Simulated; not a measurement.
# ScBRh3 at several levels of theory

One geometry, relaxed with PBE, and single points on it; plane waves with PAW potentials, scalar-relativistic unless the row names spin-orbit coupling. No spin polarisation. Meshes are on the primitive cell of 5 atoms. Gaps are the least over mesh and band path; pressure is positive in compression. Smearing is Gaussian, 0.10 eV.

```cif
data_structure
_symmetry_space_group_name_H-M 'Pm-3m'
_symmetry_Int_Tables_number 221
_cell_length_a 4.1177
_cell_length_b 4.1177
_cell_length_c 4.1177
_cell_angle_alpha 90.000
_cell_angle_beta 90.000
_cell_angle_gamma 90.000
_cell_volume 69.82
loop_
_atom_site_label
_atom_site_type_symbol
_atom_site_symmetry_multiplicity
_atom_site_Wyckoff_symbol
_atom_site_fract_x
_atom_site_fract_y
_atom_site_fract_z
_atom_site_occupancy
Sc1 Sc 1 a 0.00000 0.00000 0.00000 1
B1 B 1 b 0.50000 0.50000 0.50000 1
Rh1 Rh 3 c 0.00000 0.50000 0.50000 1
```

```json
{"level": "PBE", "cutoff (eV)": "420", "k mesh": "10×10×10", "gap (eV)": "0", "pressure (GPa)": "0.0", "rough cost with bands (core-min)": "1.2"}
```

Q: What do r2SCAN, PBE with spin-orbit coupling, LDA give on the same cell?

A:
```json
{"level": "r2SCAN", "cutoff (eV)": "500", "k mesh": "10×10×10", "gap (eV)": "0", "pressure (GPa)": "-3.9", "rough cost with bands (core-min)": "1.6"}
{"level": "PBE with spin-orbit coupling", "cutoff (eV)": "420", "k mesh": "10×10×10", "gap (eV)": "0", "pressure (GPa)": "0.0", "rough cost with bands (core-min)": "2.6"}
{"level": "LDA", "cutoff (eV)": "420", "k mesh": "10×10×10", "gap (eV)": "0", "pressure (GPa)": "-11.9", "rough cost with bands (core-min)": "1.6"}
```

Hardware for the timed runs behind this: one thread of AMD EPYC 7R43 (Zen 3). The hosts were shared with other jobs. The program was a development build.
